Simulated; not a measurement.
# SrLiAlF6 (P-31c): the equilibrium volume, part 2 of 2

At what volume is SrLiAlF6 (P-31c) free of pressure?

DFT PBE, scalar-relativistic, plane waves, PAW. Earlier steps stand in the parts before.

**3. Relaxing cell and atoms**

Contents of input.yaml:

```yaml
crystal:
  lattice:
    - [5.0403757914, 0.0, 0.0]
    - [-2.5201878957, 4.36509348, 0.0]
    - [0.0, 0.0, 10.24660224]
  atoms:
    - { symbol: Li, position: [0.33333333, 0.66666667, 0.25] }
    - { symbol: Li, position: [0.66666667, 0.33333333, 0.75] }
    - { symbol: Sr, position: [0.0, 0.0, 0.0] }
    - { symbol: Sr, position: [0.0, 0.0, 0.5] }
    - { symbol: Al, position: [0.66666667, 0.33333333, 0.25] }
    - { symbol: Al, position: [0.33333333, 0.66666667, 0.75] }
    - { symbol: F, position: [0.38606777, 0.02793611, 0.14895323] }
    - { symbol: F, position: [0.61393223, 0.64186834, 0.64895323] }
    - { symbol: F, position: [0.35813166, 0.97206389, 0.64895323] }
    - { symbol: F, position: [0.02793611, 0.38606777, 0.64895323] }
    - { symbol: F, position: [0.97206389, 0.61393223, 0.35104677] }
    - { symbol: F, position: [0.97206389, 0.35813166, 0.14895323] }
    - { symbol: F, position: [0.64186834, 0.61393223, 0.14895323] }
    - { symbol: F, position: [0.64186834, 0.02793611, 0.35104677] }
    - { symbol: F, position: [0.02793611, 0.64186834, 0.85104677] }
    - { symbol: F, position: [0.38606777, 0.35813166, 0.35104677] }
    - { symbol: F, position: [0.61393223, 0.97206389, 0.85104677] }
    - { symbol: F, position: [0.35813166, 0.38606777, 0.85104677] }
basis:
  ecutwfc: 420
kpoints:
  mp_grid: { grid: [6, 6, 2] }
hamiltonian:
  xc: pbe
scf:
  occupations: { method: gaussian, width: 0.02 }
output:
  forces: true
  stress: true
  eigenvalues: true
  write_density: true
  write_potential: true
  elf: true
  volumetric_format: npy
relax:
  adjacent_minimum: "off"
  f_tol: 0.005
  max_steps: 80
  cell: { stress_tol: 0.05 }
```

Started as:

```bash
dft run input.yaml --threads 8 --pin off --max-ram 14336MiB --backend cpu --events-out ev --progress --plain --runs-dir out
```

What it wrote:

```text
Warning: RAYON_NUM_THREADS=8 ignored (pool sized by the plan → 8); use --threads N
Engine: dft, aarch64-unknown-linux-gnu
Pseudopotentials: kind: paw
Pseudopotential: Li, paw, valence charge 3, recommended cutoff 420 eV (normal), Li.paw
Pseudopotential: Sr, paw, valence charge 10, recommended cutoff 420 eV (normal), Sr.paw
Pseudopotential: Al, paw, valence charge 3, recommended cutoff 420 eV (normal), Al.paw
Pseudopotential: F, paw, valence charge 7, recommended cutoff 420 eV (normal), F.paw
Functional definition: PBE
  parameter kappa = 0.804
  parameter beta = 0.06672455060314922
  exchange = pbe_x(kappa = kappa, mu = beta*pi^2/3)
  correlation = pbe_c(beta = beta)
Crystal: 18 atoms, lattice volume = 225.443 Å³
Basis set: ecut = 420 eV, 4409 PW (Γ), exchange–correlation on 72×72×144 points (8 copies of the dense FFT grid, shifted against one another)
Bands: 76, of which v1, the nominal top of the filled ones, is band 58 counted from 1 (57 counted from 0)
Symmetry: 12 space group operations
Space group: P-31c (ITA 163), of the structure as read, at distance tolerance 6.1e-5 Å
k-points: 14 of 72
Non-local potential: Li, projectors of the file, l = 0: 3, l = 1: 2, l = 2: 1
Non-local potential: Sr, projectors of the file, l = 0: 3, l = 1: 2, l = 2: 2
Non-local potential: Al, projectors of the file, l = 0: 2, l = 1: 2, l = 2: 1
Non-local potential: F, projectors of the file, l = 0: 2, l = 1: 2, l = 2: 1
PAW form: soft (Blöchl's): semilocal exchange-correlation on the pseudo side does not see the compensation charge
PAW one-centre angular grid: Li, 110 points (default); XC on 64 Gauss nodes
PAW one-centre angular grid: Sr, 110 points (default); XC on 64 Gauss nodes
PAW one-centre angular grid: Al, 110 points (default); XC on 64 Gauss nodes
PAW one-centre angular grid: F, 110 points (default); XC on 64 Gauss nodes
Initial density: superposition of atomic densities (neutral atoms: chi_scale 0, normalization atom), corrected by the library's trained network
Initial wavefunctions: pseudopotential atomic-orbital guess
Functional: x = pbe(κ = 0.804, μ = 0.2195149727645171), c = pbe(β = 0.06672455060314922)
SCF iter   1: F=—  HF=-18304.133981 eV  |F-HF|=—  |Δ(HF+E_count)|=         —  Δρ=1.12e-3  dr2=2.28e-3  ethr=1.77e-3  ⟨swp⟩=8.1  Hψ=5442  notcnv=0  defer=51
preconditioner: auto → Resta (q_TF=auto, 2.442 Å⁻¹)  ε∞=3.0  [insulator: Δε(μ)=7.642 eV  Ē_g=18.250 eV  σ=0.020 eV  W_gap=1.00  n_scr=48 (ndim 8)  ℏωp=25.7 eV  f_vac=0.119  D(μ)=0.00/eV (n_scr^D=0)  ε∞_Penn≈3.0]
SCF iter   2: F=—  HF=-18304.143810 eV  |F-HF|=—  |Δ(HF+E_count)|=   9.83e-3  Δρ=1.00e-3  dr2=1.66e-3  ethr=1.97e-6  ⟨swp⟩=3.1  Hψ=2658  notcnv=0  defer=139
SCF iter   3: F=—  HF=-18304.143628 eV  |F-HF|=—  |Δ(HF+E_count)|=   1.82e-4  Δρ=5.02e-4  dr2=5.14e-4  ethr=1.44e-6  ⟨swp⟩=2.6  Hψ=1703  notcnv=0  defer=139
SCF iter   4: F=—  HF=-18304.143923 eV  |F-HF|=—  |Δ(HF+E_count)|=   2.94e-4  Δρ=1.27e-4  dr2=3.97e-5  ethr=4.43e-7  ⟨swp⟩=2.0  Hψ=1586  notcnv=0  defer=139
SCF iter   5: F=—  HF=-18304.144067 eV  |F-HF|=—  |Δ(HF+E_count)|=   1.44e-4  Δρ=3.17e-5  dr2=1.97e-6  ethr=3.43e-8  ⟨swp⟩=2.0  Hψ=1512  notcnv=0  defer=139
SCF iter   6: F=—  HF=-18304.144067 eV  |F-HF|=—  |Δ(HF+E_count)|=   5.71e-7  Δρ=1.00e-5  dr2=2.99e-7  ethr=1.70e-9  ⟨swp⟩=2.9  Hψ=1981  notcnv=0  defer=139
SCF iter   7: F=-18304.144067 eV  HF=-18304.144067 eV  |F-HF|=7.10e-8  |Δ(HF+E_count)|=   3.55e-8  Δρ=4.98e-6  dr2=8.15e-8  ethr=8.62e-11  ⟨swp⟩=17.0  Hψ=8652  notcnv=0
SCF 1 converged in 7 iterations: F = -18304.144067 eV  dr2 = 8.15e-8
relax step   1: F+E_penalty+E_count = -18304.14406714 eV  Δ(F+E_penalty+E_count) = +0.000e0 eV  max|allowed force component| = 2.253e-1 eV/Å  Δτ_max = 0.0000 Å  P = +4.635 GPa  Ω = 225.443 Å³  (7 SCF iters, dr2 threshold 1.00e-7 eV, accepted)
[... from here on, the SCF cycles and remarks between the steps are left out ...]
relax step   2: F+E_penalty+E_count = -18304.21301047 eV  Δ(F+E_penalty+E_count) = -6.894e-2 eV  max|allowed force component| = 2.707e-1 eV/Å  Δτ_max = 0.0160 Å  P = +1.363 GPa  Ω = 234.393 Å³  energy of the carried Pulay correction = -3.430e-2 eV  (6 SCF iters, dr2 threshold 1.80e-6 eV, accepted)
relax step   3: F+E_penalty+E_count = -18304.25288891 eV  Δ(F+E_penalty+E_count) = -3.988e-2 eV  max|allowed force component| = 7.159e-2 eV/Å  Δτ_max = 0.0184 Å  P = +0.249 GPa  Ω = 235.856 Å³  energy of the carried Pulay correction = -3.978e-2 eV  (5 SCF iters, dr2 threshold 1.80e-6 eV, accepted)
relax step   4: F+E_penalty+E_count = -18304.25565297 eV  Δ(F+E_penalty+E_count) = -2.764e-3 eV  max|allowed force component| = 1.646e-2 eV/Å  Δτ_max = 0.0068 Å  P = -0.012 GPa  Ω = 236.229 Å³  energy of the carried Pulay correction = -4.118e-2 eV  (5 SCF iters, dr2 threshold 3.20e-7 eV, accepted)
relax step   5: F+E_penalty+E_count = -18304.25490766 eV  Δ(F+E_penalty+E_count) = +7.453e-4 eV  max|allowed force component| = 1.197e-2 eV/Å  Δτ_max = 0.0049 Å  P = +0.030 GPa  Ω = 236.477 Å³  energy of the carried Pulay correction = -4.210e-2 eV  (6 SCF iters, dr2 threshold 1.69e-8 eV, accepted)
relax step   6: F+E_penalty+E_count = -18304.25543517 eV  Δ(F+E_penalty+E_count) = -5.275e-4 eV  max|allowed force component| = 2.598e-4 eV/Å  Δτ_max = 0.0012 Å  P = +0.000 GPa  Ω = 236.399 Å³  energy of the carried Pulay correction = -4.181e-2 eV  (5 SCF iters, dr2 threshold 4.68e-8 eV, accepted)
relax step   7: F+E_penalty+E_count = -18304.31580831 eV  Δ(F+E_penalty+E_count) = -6.037e-2 eV  max|allowed force component| = 4.396e-4 eV/Å  Δτ_max = 0.0000 Å  P = +0.519 GPa  Ω = 236.399 Å³  stress off target by 5.63e-1 GPa  SCF on the basis re-selected at this cell (its energy is not comparable with the rows above)  (6 SCF iters)
relax step   8: F+E_penalty+E_count = -18304.31281709 eV  Δ(F+E_penalty+E_count) = +2.991e-3 eV  max|allowed force component| = 8.321e-4 eV/Å  Δτ_max = 0.0037 Å  P = +0.095 GPa  Ω = 238.024 Å³  energy of the carried Pulay correction = -6.229e-3 eV  (5 SCF iters, dr2 threshold 7.93e-7 eV, accepted)
relax step   9: F+E_penalty+E_count = -18304.31154862 eV  Δ(F+E_penalty+E_count) = +1.268e-3 eV  max|allowed force component| = 6.536e-5 eV/Å  Δτ_max = 0.0007 Å  P = +0.001 GPa  Ω = 238.371 Å³  energy of the carried Pulay correction = -7.602e-3 eV  (5 SCF iters, dr2 threshold 2.57e-8 eV, accepted)
relax step  10: F+E_penalty+E_count = -18304.31889524 eV  Δ(F+E_penalty+E_count) = -7.347e-3 eV  max|allowed force component| = 1.511e-4 eV/Å  Δτ_max = 0.0000 Å  P = +0.029 GPa  Ω = 238.371 Å³  stress off target by 3.73e-2 GPa  SCF on the basis re-selected at this cell (its energy is not comparable with the rows above)  (5 SCF iters)
basis re-selected at this cell: Δ(F+E_penalty+E_count) = -7.347e-3 eV, ΔP = +0.028 GPa vs the last step (what re-selecting the basis moved, of the pressure what is left beyond the Pulay correction that the steps carried, after the strain that the cell walked since its last selection, with what the two solves' SCF thresholds leave and, on support functions, any second-order correction that the steps lacked; it is no measure of the basis error at this ecutwfc). This SCF's stress stands 3.73e-2 GPa from its target on what of the cell is left free (relax.cell.stress_tol is 5.00e-2 GPa) and its largest allowed force component is 1.51e-4 eV/Å (relax.f_tol is 5.00e-3 eV/Å): within both
SCF converged after 5 iterations
Free energy (F): -18304.318895 eV
Harris-Foulkes:  -18304.318895 eV  (|F-HF|=7.64e-11)
Internal energy: -18304.318895 eV  (E = F + TS)
E sigma→0 (E₀):  -18304.318895 eV
Fermi energy:    4.679953 eV
--- Per-component energies (eV) ---
  E_band       = -886.013886
  E_kinetic    = 3079.403576
  E_local      = -9163.989146  (includes V_loc(G=0)·N_el)
  E_nonlocal   = 1236.316456
  E_hartree    = 3260.194339
  E_xc         = -1413.815676
  E_vxc        = -1648.107858  (∫ρ·V_xc dr)
  E_paw        = -8774.829605  (= ΣΔE_a)
  E_vpaw       = -910.050646  (= ΣTr[D̂ρ^β])
  E_aug_tail   = 0.024908  (compensation charges beyond the density's cutoff)
  E_ewald      = -6527.623747
  E_smearing   = -0.000000  (= −TS)
  E_closure    = 0.000000  (closes the sum)
  Σ components = -18304.318895   (vs F -18304.318895, Δ=0.00e0)
--- Forces (eV/Å), atoms counted from 1 ---
  atom   1  Li    -0.00000000     0.00000000     0.00000000
  atom   2  Li    -0.00000000    -0.00000000    -0.00000000
  atom   3  Sr     0.00000000    -0.00000000    -0.00000000
  atom   4  Sr     0.00000000     0.00000000     0.00000000
  atom   5  Al    -0.00000000    -0.00000000    -0.00000000
  atom   6  Al     0.00000000     0.00000000     0.00000000
  atom   7  F     -0.00002852     0.00015105    -0.00012993
  atom   8  F     -0.00011656     0.00010023    -0.00012993
  atom   9  F     -0.00002852    -0.00015105    -0.00012993
  atom  10  F      0.00014508     0.00005082    -0.00012993
  atom  11  F     -0.00014508    -0.00005082     0.00012993
  atom  12  F     -0.00011656    -0.00010023    -0.00012993
  atom  13  F      0.00014508    -0.00005082    -0.00012993
  atom  14  F      0.00002852     0.00015105     0.00012993
  atom  15  F      0.00011656     0.00010023     0.00012993
  atom  16  F      0.00011656    -0.00010023     0.00012993
  atom  17  F      0.00002852    -0.00015105     0.00012993
  atom  18  F     -0.00014508     0.00005082     0.00012993
  max |Σ_I F_I| component: 4.07e-18 eV/Å
--- Stress (GPa, compression-positive) ---
        0.037350       0.000000      -0.000000
       -0.000000       0.037350      -0.000000
       -0.000000      -0.000000       0.013304
  P = ⅓ Tr σ = 0.0293 GPa (0.293 kbar)
--- Band table (eV; the first three rows and the last of 14) ---
  k-point 0: bands = ["-39.7393", "-39.7393", "-29.2946", "-29.2939", "-19.4529", "-19.4040", "-18.8059", "-18.7531", "-18.7531", "-18.7512", "-18.7346", "-18.7346", "-18.5252", "-18.5252", "-18.5022", "-18.5022", "-11.2991", "-11.2991", "-11.2737", "-11.2737", "-11.2448", "-11.2056", "-2.9214", "-2.7253", "-1.8517", "-1.8517", "-1.5013", "-1.5013", "-1.4166", "-1.4038", "-1.1918", "-1.1167", "-1.1167", "-0.9594", "-0.8911", "-0.8911", "-0.3615", "-0.3615", "-0.0853", "-0.0513", "-0.0513", "0.0530", "0.1938", "0.1938", "0.2228", "0.4703", "0.5634", "0.5634", "0.6996", "0.7165", "0.7165", "0.7355", "0.7769", "0.7769", "0.8824", "0.8824", "0.9889", "0.9889", "8.3539", "9.8421", "10.7023", "10.7150", "10.9294", "10.9294", "10.9985", "10.9985", "11.6061", "13.1129", "13.1321", "13.1321", "13.3611", "13.3611", "14.8593", "14.9954", "15.2908", "15.3264"]
[... 3 lines left out ...]
--- Relaxed structure (8 steps of the walk, 8 accepted, 2 SCFs on fresh bases) ---
  F+E_penalty+E_count = -18304.31889524 eV   max|allowed force component| = 1.511e-4 eV/Å   (the final SCF, on the basis selected at the relaxed cell)
  cell:  # Å, volume = 238.3708 Å³
    - [5.1558262138184485, -6.459709355401699e-33, 7.064476383530871e-33]
    - [-2.5779131069092243, 4.465076478664515, -3.5782815860275086e-33]
    - [1.4361405286326973e-32, -1.0808207176915874e-34, 10.354423831590905]
  atoms:
    - { symbol: Li, position: [0.33333333333333326, 0.6666666666666665, 0.25] }
    - { symbol: Li, position: [0.6666666666666666, 0.33333333333333326, 0.75] }
    - { symbol: Sr, position: [2.6661049792795553e-20, 3.8981870240894286e-20, 3.5270298943685235e-21] }
    - { symbol: Sr, position: [2.666104979279562e-20, 3.898187024089382e-20, 0.5] }
    - { symbol: Al, position: [0.6666666666666666, 0.33333333333333326, 0.25] }
    - { symbol: Al, position: [0.33333333333333326, 0.6666666666666665, 0.75] }
    - { symbol: F, position: [0.3861030325983381, 0.03153954669609465, 0.14866880995838463] }
    - { symbol: F, position: [0.6138969674016618, 0.6454365140977564, 0.6486688099583847] }
    - { symbol: F, position: [0.3545634859022435, 0.9684604533039054, 0.6486688099583847] }
    - { symbol: F, position: [0.0315395466960946, 0.3861030325983381, 0.6486688099583847] }
    - { symbol: F, position: [0.9684604533039052, 0.6138969674016618, 0.3513311900416154] }
    - { symbol: F, position: [0.9684604533039055, 0.3545634859022435, 0.14866880995838463] }
    - { symbol: F, position: [0.6454365140977565, 0.6138969674016618, 0.14866880995838463] }
    - { symbol: F, position: [0.6454365140977565, 0.03153954669609465, 0.3513311900416154] }
    - { symbol: F, position: [0.0315395466960946, 0.6454365140977564, 0.8513311900416154] }
    - { symbol: F, position: [0.3861030325983382, 0.3545634859022435, 0.3513311900416154] }
    - { symbol: F, position: [0.6138969674016619, 0.9684604533039054, 0.8513311900416154] }
    - { symbol: F, position: [0.3545634859022435, 0.3861030325983381, 0.8513311900416154] }
```

It took 32 s on 8 threads of Arm Neoverse V1, shared host; peak memory 1.1 GiB.

How the relaxation went:

```
step  energy from step 1 (meV/atom)  largest force component (eV/Å)  pressure (GPa)  volume (Å³/atom)
   1                            0.0                           0.225            4.64            12.525
   2                           -3.8                           0.271            1.36            13.022
   3                           -6.0                           0.072            0.25            13.103
   4                           -6.2                           0.016           -0.01            13.124
   5                           -6.2                           0.012            0.03            13.138
   6                           -6.2                           0.000            0.00            13.133
   7                           -9.5                           0.000            0.52            13.133
   8                           -9.4                           0.001            0.09            13.224
   9                           -9.3                           0.000            0.00            13.243
  10                           -9.7                           0.000            0.03            13.243
```

Step 1 is the start. Step 7 repeats a cell on a basis chosen anew, so the energy can jump there without a move. Step 10 repeats the geometry before it on a plane-wave basis chosen anew for the final cell, which shifts the energy by -0.4 meV/atom.

In short: volume 13.243 Å³/atom, pressure 0.03 GPa, gap on the mesh 7.35 eV.

**4. The cell, before and after**

How the cell compares, before and after:

| cell as typed | before | after | change |
| --- | --- | --- | --- |
| a (Å) | 5.040 | 5.156 | +2.3 % |
| b (Å) | 5.040 | 5.156 | +2.3 % |
| c (Å) | 10.247 | 10.354 | +1.1 % |
| volume (Å³/atom) | 12.525 | 13.243 | +5.7 % |
| shortest distance (Å) | 1.807 | 1.834 | +1.5 % |
| space group | P-31c | P-31c | same |

**5. Outcome**

The summary covers parts 1 to 2. Changes of volume or cell count from the first structure of part 1.

```
         quantity                                                                        value
           volume                                                               13.243 Å³/atom
         pressure                                                                     0.03 GPa
conventional cell  a = 5.156 Å, b = 5.156 Å, c = 10.354 Å, α = 90.00°, β = 90.00°, γ = 120.00°
  gap on the mesh                                                                      7.35 eV
```

Over the 2 runs shown the cell moved from 12.52 to 13.24 Å³/atom, a change of +5.7 %, where the pressure is zero within 0.03 GPa.

These are semilocal Kohn-Sham gaps, which aren't the measured quantity. Such gaps usually fall short of the measured ones.
